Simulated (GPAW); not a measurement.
# GaAs (F-43m) in GPAW: further runs

Aim: see how the results for GaAs move with the level of theory and the settings. Levels: RPBE+D3(BJ), rSCAN+D3(BJ), BLYP, PBE, M06-L. Tasks: equation of state, band structure, one-shot levels of the hybrid HSE06.

Program: GPAW 26.7.0. These are calculated values, not measurements. Logs are shortened: lines on timing, memory, paths and dates and some standing lists are left out, and cuts for length are marked. The log counts tension as positive stress, the text compression.

**The experiment to reproduce.**

From “Evidence of valence band perturbations in GaAsN/GaAs(001): A combined variable-angle spectroscopic ellipsometry and modulated photoreflectance investigation”, 2008, arxiv:0805.2212, for a bulk crystal of GaAs at 300 K: band gap 1.418 ± 0.005 eV (direct).

The runs below are set against these values where they give the same quantity.

## (1) The crystal as given

Symmetry: F-43m, No. 216, cubic system. The conventional cell has a = 5.654 Å, b = 5.654 Å, c = 5.654 Å, α = 90.00°, β = 90.00°, γ = 90.00°. As (site symmetry -43m) is surrounded by 4 Ga at 2.45 Å. Ga (site symmetry -43m) is surrounded by 4 As at 2.45 Å.

## (2) Equation of state, RPBE+D3(BJ)

File run.py:

```python
from ase.calculators.mixing import SumCalculator
from ase.eos import EquationOfState
from ase.io import Trajectory, read
from ase.units import GPa
from dftd3.ase import DFTD3
from gpaw import GPAW, PW

atoms = read('GaAs.xyz')

traj = Trajectory('eos.traj', 'w')
volumes, energies = [], []
for x in [0.94, 0.96, 0.98, 1.0, 1.02, 1.04, 1.06]:
    a = atoms.copy()
    a.set_cell(atoms.cell * x**(1 / 3), scale_atoms=True)
    calc = GPAW(mode=PW(600),
                xc='RPBE',
                kpts={'size': (8, 8, 8), 'gamma': True},
                occupations={'name': 'fermi-dirac', 'width': 0.05},
                nbands=11,
                convergence={'density': 1e-05, 'energy': 1e-05},
                maxiter=150,
                txt=f'eos-{x:.2f}.txt')
    a.calc = SumCalculator([calc, DFTD3(method='rpbe', damping='d3bj')])
    energies.append(a.get_potential_energy())
    volumes.append(a.get_volume())
    p = -a.get_stress()[:3].mean() / GPa
    calc.write(f'eos-{x:.2f}.gpw')
    traj.write(a)
    print(f'{x:.2f} {volumes[-1]:10.4f} A^3 {energies[-1]:14.6f} eV {p:9.3f} GPa', flush=True)

v0, e0, B = EquationOfState(volumes, energies, eos='birchmurnaghan').fit()
print(f'V0 = {v0:.4f} A^3, E0 = {e0:.6f} eV, B0 = {B / GPa:.2f} GPa')
```

File GaAs.xyz:

```xyz
2
Lattice="0.0000000000 2.8268500000 2.8268500000 2.8268500000 0.0000000000 2.8268500000 2.8268500000 2.8268500000 0.0000000000" Properties=species:S:1:pos:R:3 pbc="T T T"
As     4.2402750000      4.2402750000      4.2402750000
Ga     0.0000000000      0.0000000000      0.0000000000
```

Potentials or basis: the program's PAW data sets (release 1.2.1) made for this functional, pw.

Run with:

```sh
> OMP_NUM_THREADS=1 python run.py
```

The program printed:

```text
__  _  _
 | _ |_)|_||  |
 |__||  | ||/\| - 26.7.0

Input parameters:
  mode=PW(ecut=600.0),
  convergence={'density': 1e-05, 'energy': 1e-05},
  kpts=MonkhorstPack(size=(8, 8, 8), gamma=True),
  maxiter=150,
  nbands=11,
  occupations=Occupations(name='fermi-dirac', width=0.05),
  xc=XC(name='RPBE')

Diagonalizing LCAO Hamiltonian
Converting LCAO to pw mode

                    As

       Ga

Atoms  # Å, Bohr magnetons
|   | symbol |        x |        y |        z |    initial magnetic moments |
|---|--------|----------|----------|----------|-----------------------------|
| 0 |     As | 4.153714 | 4.153714 | 4.153714 | ( 0.0000,  0.0000,  0.0000) |
| 1 |     Ga | 0.000000 | 0.000000 | 0.000000 | ( 0.0000,  0.0000,  0.0000) |

Unit cell  # Å
| periodic |        x |        y |        z |  lengths |    angles |
|----------|----------|----------|----------|----------|-----------|
|      yes | 0.000000 | 2.769143 | 2.769143 | 3.916160 | 60.000000 |
|      yes | 2.769143 | 0.000000 | 2.769143 | 3.916160 | 60.000000 |
|      yes | 2.769143 | 2.769143 | 0.000000 | 3.916160 | 60.000000 |

Number of symmetries: 24
Symmetry operations  # r_c * U_cc + t_c -> r_c
|    | kind |            matrix            |
|----|------|------------------------------|
|  0 |  E   |  1, 0, 0,  0, 1, 0,  0, 0, 1 |
|  1 |  σ   |  1, 0, 0,  0, 0, 1,  0, 1, 0 |
|  2 |  σ   |  1, 0,-1,  0, 1,-1,  0, 0,-1 |
|  3 |  C3  |  1, 0,-1,  0, 0,-1,  0, 1,-1 |
|  4 |  C3  |  1,-1, 0,  0,-1, 1,  0,-1, 0 |
|  5 |  σ   |  1,-1, 0,  0,-1, 0,  0,-1, 1 |
|  6 |  σ   |  0, 1, 0,  1, 0, 0,  0, 0, 1 |
|  7 |  C3  |  0, 1, 0,  0, 0, 1,  1, 0, 0 |
|  8 |  C2  |  0, 1,-1,  1, 0,-1,  0, 0,-1 |
|  9 |  S4  |  0, 1,-1,  0, 0,-1,  1, 0,-1 |
| 10 |  C3  |  0, 0, 1,  1, 0, 0,  0, 1, 0 |
| 11 |  σ   |  0, 0, 1,  0, 1, 0,  1, 0, 0 |
| 12 |  S4  |  0, 0,-1,  1, 0,-1,  0, 1,-1 |
| 13 |  C3  |  0, 0,-1,  0, 1,-1,  1, 0,-1 |
| 14 |  S4  |  0,-1, 1,  1,-1, 0,  0,-1, 0 |
| 15 |  C2  |  0,-1, 1,  0,-1, 0,  1,-1, 0 |
| 16 |  C3  |  0,-1, 0,  1,-1, 0,  0,-1, 1 |
| 17 |  S4  |  0,-1, 0,  0,-1, 1,  1,-1, 0 |
| 18 |  S4  | -1, 1, 0, -1, 0, 1, -1, 0, 0 |
| 19 |  C3  | -1, 1, 0, -1, 0, 0, -1, 0, 1 |
| 20 |  C3  | -1, 0, 1, -1, 1, 0, -1, 0, 0 |
| 21 |  S4  | -1, 0, 1, -1, 0, 0, -1, 1, 0 |
| 22 |  σ   | -1, 0, 0, -1, 1, 0, -1, 0, 1 |
| 23 |  C2  | -1, 0, 0, -1, 0, 1, -1, 1, 0 |

BZ-sampling:
  Number of BZ points: 512
  Number of IBZ points: 29

  Monkhorst-Pack size: [8, 8, 8]
  Monkhorst-Pack shift: [0.0625, 0.0625, 0.0625]

K-points  # in reciprocal-cell coordinates
|     |                                coordinates |     weight |
|-----|--------------------------------------------|------------|
|   0 | (  0.00000000,   0.00000000,   0.00000000) | 0.00195312 |
|   1 | (  0.12500000,   0.12500000,   0.00000000) | 0.01171875 |
|   2 | (  0.12500000,   0.12500000,   0.12500000) | 0.01562500 |
|   3 | (  0.25000000,   0.12500000,   0.12500000) | 0.02343750 |
|   4 | (  0.25000000,   0.25000000,   0.00000000) | 0.01171875 |
|   5 | (  0.25000000,   0.25000000,   0.12500000) | 0.04687500 |
|   6 | (  0.25000000,   0.25000000,   0.25000000) | 0.01562500 |
|   7 | (  0.37500000,   0.25000000,  -0.37500000) | 0.04687500 |
|   8 | (  0.37500000,   0.25000000,   0.12500000) | 0.04687500 |
|   9 | (  0.37500000,   0.25000000,   0.25000000) | 0.04687500 |
| ... |                                            |            |
|  28 | (  0.50000000,   0.50000000,   0.50000000) | 0.00781250 |

Plane wave coefficients: 1428
Cutoff: 600.0 eV

Spin-components: 1 (collinear spins)
Bands:           11
Projectors:      10
Spin-degeneracy: 2
Datatype:        complex128

Parallelization:
  kpt:    1
  domain: 1
  band:   1

Density:
  Valence electrons: 8.0
  Components: 1
  Grid points: [24 24 24]
  Charge: 0.0  # |e|

Potential:
  Grid points: [24 24 24]

species:
  As:
    name:    Arsenic
    Z:       33.0
    valence: 5
    core:    28
    charge:  0.0  # [|e|]
    compensation charges:
      type: gauss
      rc: 0.33  # [Å]
      lmax: 2
    cutoffs:
      filter: 1.87  # [Å]
      core: 2.96  # [Å]
    projectors
    | kind |    occ | energy [eV] | rcut [Å] |
    |------|--------|-------------|----------|
    |   4s |  2.000 |     -14.426 |    1.058 |
    |   4p |  3.000 |      -5.163 |    1.058 |
    |    s |        |      12.785 |    1.058 |
    |    p |        |      22.048 |    1.058 |
    |    d |        |       0.000 |    1.058 |

    Using partial waves for As as LCAO basis

  Ga:
    name:    Gallium
    Z:       31.0
    valence: 3
    core:    28
    charge:  0.0  # [|e|]
    compensation charges:
      type: gauss
      rc: 0.37  # [Å]
      lmax: 2
    cutoffs:
      filter: 2.06  # [Å]
      core: 4.17  # [Å]
    projectors
    | kind |    occ | energy [eV] | rcut [Å] |
    |------|--------|-------------|----------|
    |   4s |  2.000 |      -8.878 |    1.164 |
    |   4p |  1.000 |      -2.543 |    1.164 |
    |    s |        |      18.334 |    1.164 |
    |    p |        |      24.668 |    1.164 |
    |    d |        |       0.000 |    1.164 |

    Using partial waves for Ga as LCAO basis

Reference energy: -114399.796401  # eV

eigensolver:
  PPCG
  Converge bands: occupied
  niter=2

density mixing:
  MSR1-Mixer
  Pratt-step length: 0.05
  Maximum mixing coefficient: 0.75
  Old densities: 10
  SVD Regularization: 0.005
  Good broyden scale: 1.0
  Trust region scale: 1.0
  Backstep threshold: 4.0
  History deletion threshold: 6.0
  Fourier metric: weight=20.0, sigma=0.015

occupation numbers:
  Fermi-Dirac:
    width: 0.0500  # eV

poisson solver:
  ecut: 4800.0  # eV

xc functional:
  name: RPBE with 2 nearest neighbor stencil

convergence criteria:
- Maximum integral of absolute [dens]ity change: 1e-05 electrons / valence electron
- Maximum [total energy] change in last 3 cyles: 1e-05 eV / valence electron
- Maximum integral of absolute [eigenst]ate change: 4e-08 eV^2 / valence electron
maximum number of iterations: 150

SCF iterations
|iter     | |      energy | eigst |  dens |
|---------|-|-------------|-------|-------|
|iter:   1| |   -7.426740 | -0.63 |       |
|iter:   2| |   -7.411487 | -3.04 | -0.89 |
|iter:   3| |   -7.358253 | -2.09 | -0.92 |
|iter:   4| |   -7.363702 | -3.49 | -1.51 |
|iter:   5| |   -7.364628 | -4.40 | -2.01 |
|iter:   6| |   -7.364682 | -5.67 | -2.73 |
|iter:   7| |   -7.364684c| -7.16 | -3.47 |
|iter:   8| |   -7.364684c| -8.11c| -4.06 |
|iter:   9| |   -7.364684c| -8.35c| -5.00 |
|iter:  10| |   -7.364684c| -8.51c| -5.38c|

Converged in 10 steps
Energy contributions relative to reference atoms: (reference = -114399.796401)

Energy contributions:
  Kinetic:          36.304345
  Coulomb:         -31.572394
  Zero:              0.012326
  External:          0.000000
  Xc:              -12.108961
  Entropy:          -0.000000
  Spinorbit:         0.000000
  ----------------------------
  Free energy:      -7.364684
  Extrapolated:     -7.364684

dipole moment: (-10.545225, -10.545225, -10.545225)  # |e|*Ang

Fermi level: 6.311
Eigenvalues  # (at kpt = [0.000, 0.000, 0.000])
| band index |      eig [eV] | occ [0-2] |
|------------|---------------|-----------|
|          0 |        -7.429 |     2.000 |
|          1 |         5.694 |     2.000 |
|          2 |         5.694 |     2.000 |
|          3 |         5.694 |     2.000 |
|          4 |         6.888 |     0.000 |
|          5 |         9.509 |     0.000 |
|          6 |         9.509 |     0.000 |
|          7 |         9.509 |     0.000 |
|          8 |        13.753 |     0.000 |
|          9 |        15.898 |     0.000 |
|         10 |        15.898 |     0.000 |

Gap: 1.194 eV
Transition (v -> c):
  (s=0, k=0, n=3, [0.00, 0.00, 0.00]) -> (s=0, k=0, n=4, [0.00, 0.00, 0.00])
No difference between direct/indirect transitions

Stress tensor  # eV/Ang^3
|         x |         y |         z |
|-----------|-----------|-----------|
| -0.077447 |  0.000000 |  0.000000 |
|  0.000000 | -0.077447 |  0.000000 |
|  0.000000 |  0.000000 | -0.077447 |

# Writing to eos-0.94.gpw (mode='')
```

It took 76 s on 1 thread of Arm Neoverse V1, shared host; peak memory 0.23 GiB.

What came out:

* Equilibrium volume: 21.18 Å³/atom (rough: see the caveat)
* Bulk modulus: 83 GPa (rough)

Energy against volume, from the lowest point:
| volume (Å³/atom) | energy (meV/atom) |
| --- | --- |
| 21.234 | 0.00 |
| 21.686 | 2.96 |
| 22.138 | 10.33 |
| 22.590 | 21.61 |
| 23.041 | 36.37 |
| 23.493 | 54.22 |
| 23.945 | 74.81 |

Caveat: the minimum lies near or beyond the end of the volumes run.

## (3) Equation of state, rSCAN+D3(BJ)

run.py, as its differences from that of step 2:

```diff
@@ -1,4 +1,5 @@
+from ase import Atoms
 from ase.calculators.mixing import SumCalculator
 from ase.eos import EquationOfState
-from ase.io import Trajectory, read
+from ase.io import Trajectory
 from ase.units import GPa
@@ -7,3 +8,9 @@
 
-atoms = read('GaAs.xyz')
+atoms = Atoms(['As', 'Ga'],
+              cell=[[0.0, 2.82685, 2.82685],
+                    [2.82685, 0.0, 2.82685],
+                    [2.82685, 2.82685, 0.0]],
+              scaled_positions=[[0.75, 0.75, 0.75],
+                                [0.0, 0.0, 0.0]],
+              pbc=True)
 
@@ -15,3 +22,3 @@
     calc = GPAW(mode=PW(600),
-                xc='RPBE',
+                xc='MGGA_X_RSCAN+MGGA_C_RSCAN',
                 kpts={'size': (8, 8, 8), 'gamma': True},
@@ -22,3 +29,3 @@
                 txt=f'eos-{x:.2f}.txt')
-    a.calc = SumCalculator([calc, DFTD3(method='rpbe', damping='d3bj')])
+    a.calc = SumCalculator([calc, DFTD3(method='rscan', damping='d3bj')])
     energies.append(a.get_potential_energy())
```

Potentials or basis: GPAW PAW data sets (gpaw-data 1.2.1), pw.

Run with:

```sh
> OMP_NUM_THREADS=1 python run.py
```

It took 5.9 min on 1 thread of Arm Neoverse V1, shared host; peak memory 0.61 GiB.

The run converged. Its results:

```
Equilibrium volume : 22.53 Å³/atom (rough: see the caveat)
Bulk modulus       : 79 GPa (rough)
```

Energy against volume, from the lowest point:
```
volume (Å³/atom)  energy (meV/atom)
          21.234              20.36
          21.686               8.27
          22.138               1.68
          22.590               0.00
          23.041               2.70
          23.493               9.29
          23.945              19.39
```

Caveat: the PAW data sets were made with another functional, which shifts forces and pressure a little.

[end of part 1 of 3]
